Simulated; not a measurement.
Runs of the program on BaZn2As2. It takes space group I4/mmm (No. 139, tetragonal). The conventional cell has a = 4.108 Å, b = 4.108 Å, c = 13.622 Å, α = 90.00°, β = 90.00°, γ = 90.00°. Ba (site symmetry 4/mmm) has 8 As at 3.46 Å and 8 Zn at 3.98 Å as nearest neighbours. Around As (site symmetry 4mm) lie 4 Zn at 2.55 Å. Zn (site symmetry -4m2) has 4 As at 2.55 Å and 4 Zn at 2.90 Å as nearest neighbours. The cell is a database's computed one.

```csv
task,level,spin,cell,k mesh,points for each segment of the path,gap on the mesh (eV),pressure (GPa),relaxed volume (Å³/atom),largest force (eV/Å)
relaxation of cell and atoms,revPBE+D4,off,relaxed,9 × 9 × 9,-,none,0.0,22.55,0.01
band structure,LDA,"SOC, no magnetisation",as given,7 × 7 × 7,14,none,-3.7,-,(b)
relaxation of cell and atoms,BLYP+D3(BJ),off,relaxed,9 × 9 × 9,-,none,0.0,22.46,0.01
relaxation of cell and atoms,revPBE+D3(BJ),off,relaxed,9 × 9 × 9,-,-,0.0,21.94,-
relaxation of cell and atoms,LDA,off,relaxed,9 × 9 × 9,-,none,0.0,21.37,-
band structure,PBEsol,off,as given,9 × 9 × 9,14,none,-1.5,-,(c)
band structure,PBEsol,"SOC, no magnetisation",as given,7 × 7 × 7,14,none,-1.5,-,0.20
relaxation of cell and atoms,PBEsol,off,relaxed,9 × 9 × 9,-,-,0.0,(a),-
```

Alike in all rows: potentials or basis built-in PAW; cutoff (eV) 420; smearing fermi-dirac 0.05 eV.

Question: Fill in the values left out.

Answer: (a) 22.14; (b) 0.03; (c) 0.21.

Caveats: the PAW data sets come from PBE, with cores solved anew for the run's functional, which leaves a small shift of forces and pressure; the plane-wave basis is chosen anew once the cell has moved, so the energies of steps on either side of that aren't comparable (some runs); pairwise dispersion overbinds metals, which lowers pressure and volume (some runs); spin-orbit coupling is left out, which moves the levels of the heavy elements (some runs).

A k mesh can miss the band edges, and rows without SOC leave out spin-orbit coupling on As, Ba.

A gap of «none» marks a metal or a gap under the smearing width.

Runs at the PBE level aren't shown here.

Timing: 8 timed runs behind this (inputs of 5 atoms) needed 8.5 to 93 s of wall time each (median 18 s), on 2 threads of AMD EPYC 9R45 (Zen 5). Of these: PBEsol band structure, 8.5 s; revPBE+D4 cell relaxation, 16 s; revPBE+D3(BJ) cell relaxation, 18 s; PBEsol cell relaxation, 18 s; LDA band structure with spin-orbit coupling, 84 s; PBEsol band structure with spin-orbit coupling, 93 s. Launch command: `dft run input.yaml --threads 2 --pin off --max-ram 5632MiB --backend cpu --events-out ev --progress --plain --runs-dir out`. Each time covers all that its run computed. The hosts were shared, and the program was a development build.
